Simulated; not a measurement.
**LaS under changes of volume**

One of the cells (25.077 Å³/atom); the others are scaled copies at fixed shape and fractional positions:

```
La S
1.0
     0.00000    2.92700    2.92700
     2.92700    0.00000    2.92700
     2.92700    2.92700    0.00000
La S
1 1
Direct
  0.00000 0.00000 0.00000
  0.50000 0.50000 0.50000
```

* Program: an electronic-structure code
* Functional: LDA
* Potentials or basis: all-electron LAPW, scalar-relativistic
* Cutoff: 167 eV (chosen from the basis error)
* Basis error allowed: 0.001 eV/atom
* k mesh: 8 × 8 × 8
* Occupations: fermi-dirac, width 0.05 eV
* Spin: no spin polarisation

```tsv
volume (Å³/atom)	energy over the lowest point (meV/atom)	pressure (GPa)
23.572	2.36	1.8
24.074	0.00	-0.3
24.575	?	?
25.077	13.01	-3.7
25.578	27.12	-5.2
26.080	45.56	-6.5
26.581	67.87	-7.7
```

What does the run at 24.575 Å³/atom give?

Energy over the lowest point 3.77 meV/atom; pressure -2.1 GPa.

Worked out: A Birch-Murnaghan fit of order 3 (a polynomial in V^(-2/3)) to the other rows has its minimum at 24.01 Å³/atom with B0 = V·E''(V) = 95 GPa and B' = 4.5. It gives 3.77 meV/atom at 24.575 Å³/atom, against the run's 3.77, and -dE/dV = -2.1 GPa, against -2.1.

Energies are extrapolated to zero smearing.

Time and hardware: 7 timed runs behind this (LDA single point; inputs of 2 atoms) took 3.4 to 3.6 s of wall time each (median 3.5 s), on 2 threads of Arm Neoverse V1. Launch command: `dft run input.yaml --threads 2 --pin off --max-ram 6144MiB --backend cpu --events-out ev --progress --plain --runs-dir out`. The hosts were shared, so the times are rough. The program was a development build.
